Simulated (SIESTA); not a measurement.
**CuCl2 under changes of volume**

One of the cells (46.505 Å³/atom); the others are scaled copies at fixed shape and fractional positions:

```
CELL_PARAMETERS angstrom
-2.25486 2.25486 6.85990
2.25486 -2.25486 6.85990
2.25486 2.25486 -6.85990
ATOMIC_POSITIONS crystal
Cu 0.00000 0.00000 0.00000
Cl 0.00000 0.50000 0.50000
Cl 0.50000 0.00000 0.50000
```

Measurements of this composition are mostly on another form, of space group No. 12.

| Item | Value |
| --- | --- |
| Program | SIESTA 5.4.2 |
| Functional | LDA |
| Potentials or basis | PseudoDojo 0.4 standard (LDA files) |
| Basis | DZP (energy shift 0.003 Ry; two zetas on semicore shells) |
| Grid cutoff | 800 Ry |
| Energy shift | 0.003 Ry |
| k mesh | 8 × 8 × 8 |
| Occupations | fermi-dirac, width 0.05 eV |
| Spin | no spin polarisation |

| volume (Å³/atom) | energy over the lowest point (meV/atom) | pressure (GPa) |
| --- | --- | --- |
| 43.714 | 0.00 | 0.3 |
| 44.644 | 0.05 | -0.3 |
| 45.574 | 3.40 | -0.8 |
| 46.505 | 9.63 | -1.3 |
| 47.435 | 18.45 | -1.7 |
| 48.365 | 29.52 | -2.1 |
| 49.295 | ? | ? |

Problem. What does the run at 49.295 Å³/atom give?

Solution. Energy over the lowest point 42.57 meV/atom; pressure -2.4 GPa.

Worked out: A Birch-Murnaghan fit of order 3 (a polynomial in V^(-2/3)) to the other rows has its minimum at 44.16 Å³/atom with B0 = V·E''(V) = 29 GPa and B' = 4.8 at fixed shape and positions, which overstates the stiffness. It gives 42.60 meV/atom at 49.295 Å³/atom, against the run's 42.57, and -dE/dV = -2.4 GPa, against -2.4.

Energies are extrapolated to zero smearing.

Caveats: short orbitals over semicore shells can move pressures by several GPa; the basis of atomic orbitals isn't converged, which shifts pressures, moduli and gaps; an odd number of electrons without spin polarisation forces a metal; a magnetic or distorted state may lie lower; the run has no spin polarisation.

Time and hardware: 7 timed runs behind this (LDA single point; inputs of 3 atoms) took 59 s to 2 min of wall time each (median 1.7 min), on one thread of Intel Xeon at 2.5 GHz (Skylake/Cascade Lake). Launch command: `siesta < CuCl2.fdf > CuCl2.out 2>&1`. The hosts were shared with other jobs.
